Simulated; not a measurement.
**Varying the input for BaF2**

All trials start from this input:

```yaml
crystal:
  lattice:
    - [0.0, 3.1128654085, 3.1128654085]
    - [3.1128654085, 0.0, 3.1128654085]
    - [3.1128654085, 3.1128654085, 0.0]
  atoms:
    - { symbol: Ba, position: [0.0, 0.0, 0.0] }
    - { symbol: F, position: [0.25, 0.25, 0.25] }
    - { symbol: F, position: [0.75, 0.75, 0.75] }
basis:
  ecutwfc: 420
kpoints:
  mp_grid: { grid: [4, 4, 4] }
hamiltonian:
  xc: pbe
scf:
  occupations: { method: gaussian, width: 0.1 }
output:
  forces: true
  stress: true
  eigenvalues: true
```

Command:

```bash
dft run input.yaml --threads 1 --pin off --max-ram 1331MiB --backend cpu --events-out ev --progress --plain --runs-dir out
```

The run converges in 7 SCF iterations on 8 irreducible k-points: pressure 0.55 GPa, gap on the sampled k-points 6.77 eV.

These settings were drawn at random to show what each does; none of the numbers is a converged property of the crystal. Each trial's input is given as a difference from the reference's; energies are extrapolated to zero smearing where there is one, and pressure is positive in compression. Charged cells sit in a uniform background, and their pressures hang on that convention.

Trial 1:

```diff
 kpoints:
-  mp_grid: { grid: [4, 4, 4] }
+  mp_grid: { kspacing: 0.37 }
```

The run converges in 7 SCF iterations on 10 irreducible k-points: energy 0.10 meV per atom below the reference, pressure 0.55 GPa, gap on the sampled k-points 6.78 eV.

Trial 2 (volume scaled):

```diff
 crystal:
   lattice:
-    - [0.0, 3.1128654085, 3.1128654085]
-    - [3.1128654085, 0.0, 3.1128654085]
-    - [3.1128654085, 3.1128654085, 0.0]
+    - [0.0, 3.3079131011, 3.3079131011]
+    - [3.3079131011, 0.0, 3.3079131011]
+    - [3.3079131011, 3.3079131011, 0.0]
 basis:
-  ecutwfc: 420
+  ecutwfc: "31 Ry"
 kpoints:
-  mp_grid: { grid: [4, 4, 4] }
+  mp_grid: { grid: [2, 2, 2] }
+  band_path: { path: [VBM, CBM], npoints: 5 }
 hamiltonian:
-  xc: pbe
+  xc: r2scan
 scf:
+  n_extra_bands: 5
+  convergence: { dr2_threshold: "1e-12 eV" }
```

The run converges in 9 SCF iterations on 3 irreducible k-points: pressure -7.39 GPa, gap on the sampled k-points 6.59 eV. It warns that the cutoff lies under the recommended one, 500 eV for these potentials.

Trial 3:

```diff
 kpoints:
-  mp_grid: { grid: [4, 4, 4] }
+  mp_grid: { grid: [1, 1, 1], shift: [0.5, 0.5, 0.5] }
 hamiltonian:
-  xc: pbe
+  xc: hiss
 scf:
+  eigensolver: { kind: lobpcg }
+  max_iter: 69
+accuracy: low
```

The program refuses the input:

```text
Error: YAML parse error: error: line 18 column 24: unknown variant `lobpcg`, expected one of auto, dense, davidson, support_functions
```

Next try, with these keys changed back:

```diff
 scf:
-  eigensolver: { kind: lobpcg }
```

The program refuses the input:

```text
Error: inconsistent input (scf.exx.singularity, hamiltonian.xc): left to auto with a screened hybrid — auto would keep the own limit of the kernel of several ranges that all end (none), and with it the interaction's periodic images, which move energies and levels by what the mesh and the cell leave …
```

Next try, with these keys changed back:

```diff
 hamiltonian:
-  xc: hiss
+  xc: pbe
```

The run converges in 6 SCF iterations on 1 irreducible k-point: energy 10.2 meV per atom below the reference, pressure 0.99 GPa, largest force 1.349 eV/Å, gap on the sampled k-points 9.29 eV.

Trial 4 (origin moved):

```diff
 crystal:
   atoms:
-    - { symbol: Ba, position: [0.0, 0.0, 0.0] }
-    - { symbol: F, position: [0.25, 0.25, 0.25] }
-    - { symbol: F, position: [0.75, 0.75, 0.75] }
+    - { symbol: Ba, position: [0.606, 0.88, 0.78], spin: 2.0 }
+    - { symbol: F, position: [0.856, 1.13, 1.03] }
+    - { symbol: F, position: [1.356, 1.63, 1.53] }
+total_charge: 0.25
 basis:
-  ecutwfc: 420
+  ecutwfc: 270
+  ecutrho_ratio: 4
 kpoints:
-  mp_grid: { grid: [4, 4, 4] }
+  mp_grid: { grid: [2, 2, 2] }
 hamiltonian:
-  xc: pbe
+  xc: hf
 scf:
+  lower_state_search: "off"
 output:
+  populations: true
+magnetization:
+  spin_polarized: true
+  magnetic_field: 300
```

The run converges in 48 SCF iterations on 3 irreducible k-points: pressure 6.90 GPa (with the neutralising background of the charged cell), no gap, cell moment 0.25 μB (in the typed magnetic field). It warns that the cutoff lies under the recommended one, 420 eV for these potentials; that the count of filled bands differs between k-points; that the state wasn't tested for a lower one; that the threshold of exact exchange is loose for the stress; that the SCF threshold is loose for the stress.

Trial 5:

```diff
 basis:
-  ecutwfc: 420
+  ecutwfc: -300
 kpoints:
-  mp_grid: { grid: [4, 4, 4] }
+  mp_grid: { grid: [2, 2, 2] }
 hamiltonian:
-  xc: pbe
+  xc: r2scan
+  hubbard: { sites: [{ species: F, l: p, u_eff: 7.1 }] }
+  pseudopotentials: { kind: uspp }
 scf:
+  eigensolver: { mixed_precision: false }
+  max_iter: 62
+magnetization:
+  spin_polarized: true
```

The program refuses the input:

```text
Error: YAML parse error: error: line 17 column 29: unknown variant `uspp`, expected one of nc, nc_fr, paw, paw_fr, all_electron
```

Next try, with these keys changed back:

```diff
 hamiltonian:
-  pseudopotentials: { kind: uspp }
```

The program refuses the input:

```text
Error: invalid value for `basis.ecutwfc`: must be finite and > 0; got -300 eV
```

Next try, with these keys changed back:

```diff
 basis:
-  ecutwfc: -300
+  ecutwfc: 500
```

The run converges in 9 SCF iterations on 3 irreducible k-points: pressure -0.60 GPa, gap on the sampled k-points 10.28 eV, cell moment 0.00 μB. It warns that no starting moments were given. Under a U the state reached may not be the lowest.

Trial 6:

```diff
 crystal:
   lattice:
-    - [0.0, 3.1128654085, 3.1128654085]
-    - [3.1128654085, 0.0, 3.1128654085]
-    - [3.1128654085, 3.1128654085, 0.0]
+    - [0.0, 3.289432754, 3.289432754]
+    - [3.289432754, 0.0, 3.289432754]
+    - [3.289432754, 3.289432754, 0.0]
 basis:
-  ecutwfc: 420
+  ecutwfc: "15 Ha"
-kpoints:
-  mp_grid: { grid: [4, 4, 4] }
+kpoints: {}
 hamiltonian:
-  xc: pbe
+  xc: blyp
+  hubbard: { sites: [{ species: F, l: p, u_eff: 7.5 }] }
 scf:
+  max_iter: 78
```

The program refuses the input:

```text
Error: YAML parse error: error: line 12 column 10: kpoints: type `mp_grid` (a Monkhorst-Pack mesh) or `list` (k-points with their weights)
```

Next try, with these keys changed back:

```diff
-kpoints: {}
+kpoints:
+  mp_grid: { grid: [4, 4, 4] }
```

The run converges in 7 SCF iterations on 8 irreducible k-points: pressure -4.87 GPa, gap on the sampled k-points 9.02 eV. It warns that the cutoff lies under the recommended one, 420 eV for these potentials.

Trial 7 (volume scaled):

```diff
 crystal:
   lattice:
-    - [0.0, 3.1128654085, 3.1128654085]
-    - [3.1128654085, 0.0, 3.1128654085]
-    - [3.1128654085, 3.1128654085, 0.0]
+    - [0.0, 3.0568702343, 3.0568702343]
+    - [3.0568702343, 0.0, 3.0568702343]
+    - [3.0568702343, 3.0568702343, 0.0]
 kpoints:
+  band_path: { path: [[0, 0, 0], [0.5, 0, 0], [0.5, 0.5, 0.5]], npoints: 4 }
 scf:
+  n_extra_bands: 3
```

The run converges in 6 SCF iterations on 8 irreducible k-points: energy 14.6 meV per atom above the reference, pressure 4.05 GPa, gap on the sampled k-points 7.02 eV.

Trial 8 (volume scaled):

```diff
 crystal:
   lattice:
-    - [0.0, 3.1128654085, 3.1128654085]
-    - [3.1128654085, 0.0, 3.1128654085]
-    - [3.1128654085, 3.1128654085, 0.0]
+    - [0.0, 3.4146929179, 3.4146929179]
+    - [3.4146929179, 0.0, 3.4146929179]
+    - [3.4146929179, 3.4146929179, 0.0]
 kpoints:
-  mp_grid: { grid: [4, 4, 4] }
+  mp_grid: { kspacing: 0.87 }
+  band_path: { path: [VBM, CBM], npoints: 5 }
 scf:
-  occupations: { method: gaussian, width: 0.1 }
+  occupations: { method: fixed }
+  max_iter: 60
+accuracy: high
```

The run converges in 8 SCF iterations on 3 irreducible k-points: energy 199 meV per atom above the reference, pressure -7.57 GPa, gap on the sampled k-points 5.55 eV.